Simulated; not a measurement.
## TlCl, space group Fm-3m: a single point, step by step

With the program, Python API.

The cells in order, each with its output:

```python
import dft as az
import numpy as np
from pymatgen.core import Structure
from pymatgen.symmetry.analyzer import SpacegroupAnalyzer
```

```python
FILLING = "Marzari-Vanderbilt"
SIGMA = 0.01
N_EMPTY = 2
ECUT = 380
XC = "pbesol"
```

```python
lattice = az.Lattice.of(
    (0.0, 3.219551, 3.219551),
    (3.219551, 0.0, 3.219551),
    (3.219551, 3.219551, 0.0),
)
sites = [
    ("Tl", (0.0, 0.0, 0.0)),
    ("Cl", (0.5, 0.5, 0.5)),
]
tlcl = az.Crystal(lattice=lattice)
for symbol, position in sites:
    tlcl = tlcl.atom(symbol, position)
```

```python
[site.symbol for site in tlcl.resolved().sites]
```

    ['Tl', 'Cl']

```python
# settings of the run
base = (
    tlcl.calculation()
    .occupations(FILLING, width=SIGMA)
    .scf(extra_bands=N_EMPTY)
    .basis(ECUT, xc_grid=2)
    .mixing("msr1", preconditioner="resta")
    .functional(XC)
    .kpoints(5, center="gamma")
    .eigensolver("auto")
    .compute(stress=True, forces=True)
    .band_densities([("v1", "v1"), ("c1", "c1")])
)
res = base.run()
report = res.report
```

    DeckWarning: basis.ecutwfc = 380 eV is below the records' recommended 420 eV, and the density's cutoff is lower with it unless basis.ecutrho_ratio is high enough to keep the records' density cutoff: compare with a run at a higher cutoff

```python
report["mixing_algorithm"], report["preconditioner"], report["eigensolver"]
```

    ('MSR1', 'Resta', 'band_cg')

```python
sorted(key for key in report if key.endswith("_ev"))
```

    ['band_edges_ev', 'eigenvalues_ev', 'energy_sigma0_ev', 'entropy_ts_ev', 'fermi_energy_ev',
     'free_energy_ev', 'gap_by_band_count_ev', 'harris_foulkes_ev', 'internal_energy_ev',
     'lagrangian_above_aufbau_ev', 'lagrangian_ev', 'lagrangian_sigma0_ev', 'loop_eigenvalues_ev',
     'loop_fermi_energy_ev', 'occupations_fermi_energy_ev', 'residual_norms_ev']

```python
for key in ("converged", "n_iterations", "n_electrons", "n_kpoints", "n_pw", "n_symmetry_ops", "free_energy_ev", "fermi_energy_ev"):
    print(f"{key:18s} {report[key]}")
```

    converged          True
    n_iterations       7
    n_electrons        20.0
    n_kpoints          10
    n_pw               1139
    n_symmetry_ops     48
    free_energy_ev     -12358.318095272061
    fermi_energy_ev    4.804178215004057

```python
final = Structure(res.lattice.cell_ang, [s.symbol for s in res.lattice.sites], [s.position_frac for s in res.lattice.sites])
analyser = SpacegroupAnalyzer(final, symprec=0.01)
standard = analyser.get_conventional_standard_structure()
print(analyser.get_crystal_system(), analyser.get_space_group_symbol(), len(standard), "atoms in the conventional cell")
print("a b c (A):", [round(x, 4) for x in standard.lattice.abc], " angles:", [round(x, 2) for x in standard.lattice.angles])
print(f"mass density {float(final.density):.3f} g/cm^3")

# pressure is a third of the trace
stress = np.array(report["stress_gpa"])
print(f"pressure {np.trace(stress) / 3:.3f} GPa")
print("stress tensor, GPa, positive in compression")
np.round(stress, 3) + 0.0
```

    cubic Fm-3m 8 atoms in the conventional cell
    a b c (A): [6.4391, 6.4391, 6.4391]  angles: [90.0, 90.0, 90.0]
    mass density 5.967 g/cm^3
    pressure -1.034 GPa
    stress tensor, GPa, positive in compression
    array([[-1.034,  0.   ,  0.   ],
           [ 0.   , -1.034,  0.   ],
           [ 0.   ,  0.   , -1.034]])

```python
print("doubts on the final state:", report["published_state_doubts"] or "none")
print("warnings:", sorted({n["data"]["kind"] for n in res.notices if n["data"].get("severity") in ("warning", "doubt")}) or "none")
```

    doubts on the final state: none
    warnings: none

```python
# forces, one row an atom
print("forces (eV/A)")
for site, force in zip(res.lattice.sites, report["forces_ev_ang"]):
    print(f"  {site.symbol:2s} {force[0]:9.4f} {force[1]:9.4f} {force[2]:9.4f}")
```

    forces (eV/A)
      Tl   -0.0000    0.0000   -0.0000
      Cl    0.0000   -0.0000    0.0000

```python
# how spread out the top filled and lowest empty bands are
for name, window in zip(("top filled band", "lowest empty band"), res.band_densities().windows):
    field = window.outcome.density.channels[0].density_e_per_ang3
    ratio = field.mean() ** 2 / np.mean(field ** 2)
    print(f"{name}: band {window.window.first}, participation ratio {ratio:.3f} of the cell")
```

    top filled band: band 10, participation ratio 0.230 of the cell
    lowest empty band: band 11, participation ratio 0.771 of the cell

Reading the output:
- The settings weren't tested for convergence.
- The cutoff lies under the one recommended for these potentials.
- Along an axis with an odd division the mesh misses the point at one half; a gap read on a finite mesh is an upper bound on this functional's gap.
- Spin-orbit coupling, left out here, can change this gap by several tenths of an eV, and inverted bands can meet off the mesh.
- Under the recommended cutoff a pressure can be off by several GPa, even in sign.
- Only differences from the Fermi energy are physical; the zero of the scale is a convention.
- In a crystal with a gap the Fermi level's place inside it depends on smearing and mesh.
- This cell is a computed structure, which may not be the phase found in nature.
- Gaps and levels are Kohn-Sham values on a finite set of k-points, without spin-orbit coupling.
- Warnings are shown shortened and without file and line.
- It ran for 1.2 s on 1 thread of INTEL(R) XEON(R) PLATINUM 8581C CPU @ 2.30GHz (Emerald Rapids), with other jobs on the host, peak memory 0.42 GiB.

(Lines on the test bed's own set-up are left out of the output.)
